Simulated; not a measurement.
# SbAs: what symmetry allows forces and stress to be

```xyz
2
Lattice="2.0127 1.1621 3.6123 -2.0127 1.1621 3.6123 0.0000 -2.3241 3.6123" Properties=species:S:1:pos:R:3 pbc="T T T"
Sb    0.0000    0.0000    5.4185
As    0.0000    0.3750    0.0000
```

Theory: DFT PBE, scalar-relativistic, plane waves, PAW.

Plane waves to 420 eV, a k mesh through Γ of 12×12×12 on the computed 2-atom cell and Gaussian smearing (0.10 eV); no spin polarisation.

This distorted cell has space group Cm, with 2 operations.

Q: Without a calculation: in which directions can each atom feel a force?

A: A force must be left unchanged by every operation that keeps its atom in place, so it lies in the space that those operations leave fixed. Atoms that the group maps onto each other feel forces of one size.
| atom | site symmetry | operations at the site | equivalent to atom | allowed force (Cartesian) |
| --- | --- | --- | --- | --- |
| Sb1 | m | 2 | 1 | in the plane normal to (1.00, 0.00, 0.00) |
| As2 | m | 2 | 2 | in the plane normal to (1.00, 0.00, 0.00) |

That leaves 4 independent force components of 6, tied by 2 conditions that the forces sum to zero, so 2 remain. A relaxation in this cell that keeps the symmetry moves the atoms in these directions alone.

Q: And the stress tensor?

A: It must be invariant under the point group, which leaves 4 independent components: xz, xy vanish.

Q: Do the computed values obey this?

A: Yes. Forces (eV/Å):
```
Sb1  0.000  0.445  0.176
As2  0.000 -0.445 -0.176
```

Stress (GPa, compression positive, xx yy zz yz xz xy): 1.45 6.26 -2.28 1.02 0.00 0.00. The program imposes the same operations on density, forces and stress, so this confirms the analysis and is no independent test of the calculation.

Cost: the PBE single point behind this (2 atoms in its input) needed 21 s of wall time on one thread (processor not recorded). The command was `dft run input.yaml --threads 1 --pin off --max-ram 1331MiB --backend cpu --events-out ev --progress --plain --runs-dir out`. The program was a development build.
